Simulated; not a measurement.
# CdO (Monteponite) (Fm-3m): electrostatic potential with r2SCAN

Aim: the electrostatic potential of CdO (Monteponite) with r2SCAN.

Everything below comes from runs of the program. Logs are shortened: lines on timing, memory, paths and dates and some standing lists are left out, and cuts for length are marked.

## 1. The structure

Symmetry: Fm-3m, No. 225, cubic system. Conventional cell: a = 4.699 Å, b = 4.699 Å, c = 4.699 Å, α = 90.00°, β = 90.00°, γ = 90.00°. Around Cd (site symmetry m-3m) lie 6 O at 2.35 Å. O (site symmetry m-3m) has 6 Cd at 2.35 Å as nearest neighbours.

## 2. Electrostatic potential, r2SCAN, spin-orbit coupling, no magnetisation

Input file run.py:

```python
import json

import ase.io
import numpy as np

import dft as az

atoms = ase.io.read("POSCAR", format="vasp")

calculation = (
    az.Crystal.from_ase(atoms)
    .calculation()
    .kpoints(10, 10, 10)
    .functional("r2scan")
    .pseudopotentials(kind="nc_fr")
    .spin("noncollinear", soc=True)
    .occupations(method="methfessel_paxton", width=0.1)
    .density()
    .potential()
    .output_files(volumetric_format="npy")
    .electron_localization_function()
    .forces()
    .stress()
    .band_table(publish=True)
)
outcome = calculation.run(threads=2, events_out="events.jsonl")

report = outcome.report
for line in open("events.jsonl"):
    event = json.loads(line)
    if event["event"] == "scf_iter":
        d = event["data"]
        print(f"SCF {d['iter']:3d}  HF = {d['harris_foulkes_ev']:.6f} eV  dr2 = {d['dr2_ev']:.2e} eV")
    elif event["event"] in ("relax_step", "md_step"):
        d = event["data"]
        print(f"{event['event']} {d['step']:3d}  E = {d['lagrangian_ev']:.6f} eV")
np.set_printoptions(precision=5, suppress=True, linewidth=110)
print("converged:", report["converged"], "after", report["n_iterations"], "iterations")
print(f"free energy {report['free_energy_ev']:.6f} eV, Fermi level {report['fermi_energy_ev']:.4f} eV")
for key in ("band_edges_ev", "magnetization_mub", "site_moments_mub", "site_moments_nc_mub", "forces_ev_ang",
                "stress_gpa"):
    if report.get(key) is not None:
        print(key, np.array(report[key]), sep="\n")
```

Input file POSCAR:

```
CdO
1.0
    0.0000000000      2.3495000000      2.3495000000
    2.3495000000      0.0000000000      2.3495000000
    2.3495000000      2.3495000000      0.0000000000
Cd O
1 1
Direct
    0.0000000000      0.0000000000      0.0000000000
    0.5000000000      0.5000000000      0.5000000000
```

Potentials or basis: NC.

Started as:

```console
python run.py
```

Standard output:

```text
DeckWarning: basis.ecutwfc = 1250 eV, auto-derived from the records' recommended cutoffs: set by O (normal level)
PlacementWarning: RAYON_NUM_THREADS=2 ignored (pool sized by the plan → 2); use plan(threads=…)
SCF   1  HF = -5049.772231 eV  dr2 = 1.52e+00 eV
SCF   2  HF = -5049.389656 eV  dr2 = 2.12e-01 eV
SCF   3  HF = -5049.366715 eV  dr2 = 3.00e-02 eV
SCF   4  HF = -5049.371505 eV  dr2 = 4.42e-03 eV
SCF   5  HF = -5049.372541 eV  dr2 = 7.97e-05 eV
SCF   6  HF = -5049.372790 eV  dr2 = 7.54e-06 eV
SCF   7  HF = -5049.372788 eV  dr2 = 4.18e-07 eV
SCF   8  HF = -5049.372788 eV  dr2 = 6.72e-09 eV
converged: True after 8 iterations
free energy -5049.372788 eV, Fermi level 12.5004 eV
magnetization_mub
0.0
site_moments_nc_mub
[[0. 0. 0.]
 [0. 0. 0.]]
forces_ev_ang
[[-0.  0. -0.]
 [ 0. -0. -0.]]
stress_gpa
[[ 0.36002  0.      -0.     ]
 [ 0.       0.36002  0.     ]
 [-0.       0.       0.36002]]
```

rho_z.tsv:

```text
# z_ang	rho[e/angstrom^3]	m_x[e/angstrom^3]	m_y[e/angstrom^3]	m_z[e/angstrom^3]	m_norm[e/angstrom^3]
# format = dft-planar-average/11
# lattice	0.000000000	2.349500000	2.349500000
# lattice	2.349500000	0.000000000	2.349500000
# lattice	2.349500000	2.349500000	0.000000000
# sites	2
# site	48	0.000000000	0.000000000	0.000000000
# site	8	2.349500000	2.349500000	2.349500000
0.000000	1.964338e0	0.000000e0	0.000000e0	0.000000e0	0.000000e0
0.083067	1.962324e0	0.000000e0	0.000000e0	0.000000e0	0.000000e0
0.166135	1.945414e0	0.000000e0	0.000000e0	0.000000e0	0.000000e0
0.249202	1.885142e0	0.000000e0	0.000000e0	0.000000e0	0.000000e0
0.332269	1.751799e0	0.000000e0	0.000000e0	0.000000e0	0.000000e0
0.415337	1.539268e0	0.000000e0	0.000000e0	0.000000e0	0.000000e0
[... 32 lines left out ...]
3.156560	1.945414e0	0.000000e0	0.000000e0	0.000000e0	0.000000e0
3.239627	1.962324e0	0.000000e0	0.000000e0	0.000000e0	0.000000e0
```

v_z.tsv:

```text
# z_ang	v_es[eV]	v_tot[eV]	b_x[eV]	b_y[eV]	b_z[eV]
# format = dft-planar-average/11
# xc	r2scan
# density_cutoff_ev	5000
# datasets	Cd=:simpson_from_first_knot	O=:simpson_from_first_knot
# lattice	0.000000000	2.349500000	2.349500000
# lattice	2.349500000	0.000000000	2.349500000
# lattice	2.349500000	2.349500000	0.000000000
# sites	2
# site	48	0.000000000	0.000000000	0.000000000
# site	8	2.349500000	2.349500000	2.349500000
0.000000	-1.001531e1	-2.480804e1	0.000000e0	0.000000e0	0.000000e0
0.083067	-9.560424e0	-2.430056e1	0.000000e0	0.000000e0	0.000000e0
0.166135	-8.238623e0	-2.284326e1	0.000000e0	0.000000e0	0.000000e0
0.249202	-6.177086e0	-2.057016e1	0.000000e0	0.000000e0	0.000000e0
0.332269	-3.592901e0	-1.768838e1	0.000000e0	0.000000e0	0.000000e0
0.415337	-7.651474e-1	-1.448197e1	0.000000e0	0.000000e0	0.000000e0
[... 32 lines left out ...]
3.156560	-8.238623e0	-2.284326e1	0.000000e0	0.000000e0	0.000000e0
3.239627	-9.560424e0	-2.430056e1	0.000000e0	0.000000e0	0.000000e0
```

Run time: 41 s. Hardware: 2 threads of Arm Neoverse V1, shared host; peak memory 0.95 GiB.

Results:

```yaml
Free_energy: -5049.3728 eV
Pressure: 0.4 GPa
Band_gap_on_the_k_mesh: 0.10 eV, indirect (least direct gap 1.48 eV)
```

Caveat: the potentials were made for another functional, which shifts forces and pressure. r2SCAN opens gaps a little over a GGA but as a rule still falls short of measured ones.
